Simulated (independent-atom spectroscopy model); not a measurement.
Microprobe k-ratios of YAl₂Si₂

Material: YAl₂Si₂, density 3.295 g/cm³ (from a cell in the Crystallography Open Database). Simulated microprobe data: single-scattering Monte Carlo (8000 tracks, Dirac elastic cross sections, Joy-Luo stopping), k-ratios against notional pure-element standards, absorption on the way out, no fluorescence or Coster-Kronig feeding. H to Be give no line.

Input settings:

```yaml
task: "epma"
elements: ["Y", "Al", "Si"]
counts: [1, 2, 2]
density: 3.295   # g/cm^3
beam_energy: 5.0   # keV
take_off_angle: 40   # deg
```

Beam 5 keV at normal incidence, take-off angle 40°.

```
 line  mass share (%)  k-ratio  k / mass fraction  escaping fraction  mean depth (nm)
 Y Lα            44.7    0.362               0.81               0.94               68
Al Kα            27.1    0.295               1.09               0.96               76
Si Kα            28.2    0.309               1.09               0.95               72
```

Run: 0.24 s of CPU time on 1 thread of Intel(R) Xeon(R) Processor @ 2.60GHz (shared host), peak memory 0.87 GiB. The time includes the standards where they had not yet been cached.
